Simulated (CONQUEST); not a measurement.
# Cu (Fm-3m) in CONQUEST: reference runs

Aim: a first look at Cu with PBEsol, on the cell as given.

All numbers are computed with CONQUEST 1.3; they aren't measurements. Logs are shortened: lines on timing, memory, paths and dates and some standing lists are left out, and cuts for length are marked.

### Step 1. Starting point

Symmetry: Fm-3m, No. 225, cubic system. The conventional cell has a = 3.615 Å, b = 3.615 Å, c = 3.615 Å, α = 90.00°, β = 90.00°, γ = 90.00°. Cu (site symmetry m-3m) is surrounded by 12 Cu at 2.56 Å.

### Step 2. Single point, PBEsol

Input file Conquest_input:

```
IO.Title Cu
IO.Coordinates coords.dat
IO.FractionalAtomicCoords T
IO.Iprint 2
IO.Iprint_init 1
General.NumberOfSpecies 1
General.PseudopotentialType hamann
AtomMove.TypeOfRun static
AtomMove.FullStress T
Grid.GridCutoff 150
DM.SolutionMethod diagon
Diag.MPMesh T
Diag.GammaCentred T
Diag.MPMeshX 10
Diag.MPMeshY 10
Diag.MPMeshZ 7
Diag.kT 0.00183747
minE.SCTolerance 1e-6
SC.MaxIters 100
IO.AtomChargeOutput T
IO.DumpChargeDensity T
IO.DumpESPot T
%block ChemicalSpeciesLabel
1 63.550 Cu
%endblock
```

Input file coords.dat:

```
    4.8305009387     0.0000000000     0.0000000000
    0.0000000000     4.8305009387     0.0000000000
    0.0000000000     0.0000000000     6.8313599405
2
  0.0000000000   0.0000000000   0.0000000000 1 T T T
  0.5000000000   0.5000000000   0.5000000000 1 T T T
```

Potentials or basis: PseudoDojo NC PBEsol, DZP, grid cutoff 150 Ha.

On the command line:

```console
$ OMP_NUM_THREADS=1 Conquest
```

The program printed:

```text
Simulation cell dimensions:     4.8305 a0 x     4.8305 a0 x     6.8314 a0

      Atomic coordinates (a0)
         Atom         X         Y         Z  Species
            1    0.0000    0.0000    0.0000        1
            2    2.4153    2.4153    3.4157        1

         Monkhorst-Pack mesh:  10 x  10 x   7 gamma-centred
        This calculation includes non-local pseudopotentials,
         with a maximum core radius of      7.03180871

    Job title: Cu
    Job to be run: static calculation

[... 5 lines left out ...]
      Using Fermi-Dirac smearing

    Integration grid size:     32 x   32 x   40

    Integration grid spacing:  0.151 a0 x 0.151 a0 x 0.171 a0

    Number of species:  1
    --------------------------------------------------------
    |   #  mass (au)  Charge (e)  SF Rad (a0)  NSF  Label  |
    --------------------------------------------------------
    |   1     63.550      19.000        7.344   19  Cu     |
    --------------------------------------------------------
          SCF tolerance:                 0.00000100
          SCF iterations:               100

    LibXC version:  6. 2. 2
    Using the GGA functional Perdew, Burke & Ernzerhof SOL
    Using the GGA functional Perdew, Burke & Ernzerhof SOL

           radial cut-off to be used is taken to be max PAO cut-off radius for this species:    7.031809

           greatest ang. mom. for making density from PAOs:  2
    Minimum blocs/proc is      640. Maximum blocs/proc is      640
    set_atom_dens: In set_atomic_density, electrons :      38.000000000000
 matrix_size & matrix_size_padH =           38          38

    Screened ion int: energy:    -327.651341285071 Ha

    new_SC_potl: Starting.  Tolerance:  0.10000E-05

    PulayMixSC: Starting Pulay mixing, A_up =  0.500 A_dn =  0.500
    PulayMixSC: Spin non-polarised calculation.
          Harris-Foulkes Energy            :      -378.975677982432558 Ha
          GroundState Energy (E-(1/2)TS)   :      -378.975865811388530 Ha
          Free Energy (E-TS)               :      -378.976053640344503 Ha
          DFT Total Energy                 :      -378.724591448005867 Ha
          Total number of electrons        :        37.999999999999638
    PulayMixSC: Pulay iteration     1 residual:              0.77526E-02
          Harris-Foulkes Energy            :      -378.910717956804149 Ha
          GroundState Energy (E-(1/2)TS)   :      -378.910822853346758 Ha
          Free Energy (E-TS)               :      -378.910927749889424 Ha
          DFT Total Energy                 :      -378.863813403608447 Ha
          Total number of electrons        :        38.000009088876659
    PulayMixSC: Pulay iteration     2 residual:              0.34430E-02
          Harris-Foulkes Energy            :      -378.892749327140336 Ha
          GroundState Energy (E-(1/2)TS)   :      -378.892907734976291 Ha
          Free Energy (E-TS)               :      -378.893066142812302 Ha
          DFT Total Energy                 :      -378.892428050206831 Ha
          Total number of electrons        :        38.000012215467351
    PulayMixSC: Pulay iteration     3 residual:              0.39104E-03
          Harris-Foulkes Energy            :      -378.892632760601487 Ha
          GroundState Energy (E-(1/2)TS)   :      -378.892791943882116 Ha
          Free Energy (E-TS)               :      -378.892951127162689 Ha
          DFT Total Energy                 :      -378.892535910102993 Ha
          Total number of electrons        :        38.000016939530937
    PulayMixSC: Pulay iteration     4 residual:              0.15053E-03
          Harris-Foulkes Energy            :      -378.892597688225464 Ha
          GroundState Energy (E-(1/2)TS)   :      -378.892756655309654 Ha
          Free Energy (E-TS)               :      -378.892915622393843 Ha
          DFT Total Energy                 :      -378.892597548554761 Ha
          Total number of electrons        :        38.000019482696700
    PulayMixSC: Pulay iteration     5 residual:              0.70604E-05
          Harris-Foulkes Energy            :      -378.892597921104311 Ha
          GroundState Energy (E-(1/2)TS)   :      -378.892756901014423 Ha
          Free Energy (E-TS)               :      -378.892915880924534 Ha
          DFT Total Energy                 :      -378.892597815965132 Ha
          Total number of electrons        :        38.000018709287261
    PulayMixSC: Pulay iteration     6 residual:              0.49098E-05
          Harris-Foulkes Energy            :      -378.892597657552756 Ha
          GroundState Energy (E-(1/2)TS)   :      -378.892756630556789 Ha
          Free Energy (E-TS)               :      -378.892915603560766 Ha
          DFT Total Energy                 :      -378.892597657410420 Ha
          Total number of electrons        :        38.000019476898629
    PulayMixSC: Pulay iteration     7 residual:              0.20111E-06
    PulayMixSC: Reached SCF tolerance of  0.20111E-06 after      7 iterations
      | Number of electrons      =        38.000019
      |* band energy as 2Tr[K.H] =       -56.853589691304698 Ha
      |  screened ion-ion energy =      -327.651341285071226 Ha
      |  Ha correction           =         3.872835709098233 Ha
      |  XC correction           =         1.739502474599131 Ha
      | GS Energy as E-(1/2)TS   =      -378.892756630556789 Ha
      | Free Energy as E-TS      =      -378.892915603560766 Ha
      |* Harris-Foulkes energy   =      -378.892597657552756 Ha
      |* DFT total energy        =      -378.892597657410420 Ha
      |  estimated accuracy      =        -0.000000000142336 Ha

    force: Forces on atoms (Ha/a0)
    force:  Atom   X              Y              Z
    force:     1  -0.0000000000   0.0000000000   0.0000000000
    force:     2   0.0000000000   0.0000000000  -0.0000000000

    force: Maximum force :        0.00000000(Ha/a0) on atom         2 in z direction
    force: Force Residual:        0.00000000 Ha/a0
    force: Total stress:          5.96074680     0.00000000     0.00000000 GPa
                             0.00000000     5.96074680     0.00000000
                             0.00000000     0.00000000     7.61431380
    force: Average pressure:     -6.51193580 GPa

    force: Finished force
    get_E_and_F: Change in energy during last step of electronic optimisation:  0.26355E-06

    BIBLIOGRAPHY: Please consider citing the following references in the conquest.bib file

    CONQUEST:         Bowler2002pt, Miyazaki2004, Nakata2020
    Basis:            Bowler2019
    DM:               Bowler:2006xr
    Pseudopotentials: Hamann2013, Bowler2019
    XC references from LibXC:
```

It took 2.2 min on 1 thread of Intel Xeon Platinum 8375C at 2.90GHz (Ice Lake), shared host; peak memory 0.64 GiB.

The run converged, but a check on its numbers failed (symmetry, net force, bounds or a known fault of this set-up), so they aren't taken as properties of the crystal.

Caveat: the box holds several primitive cells, so bands are folded and the points are those of the box's own zone; the basis of atomic orbitals isn't converged, which shifts pressures, moduli and gaps; the run breaks the cell's symmetry a little.
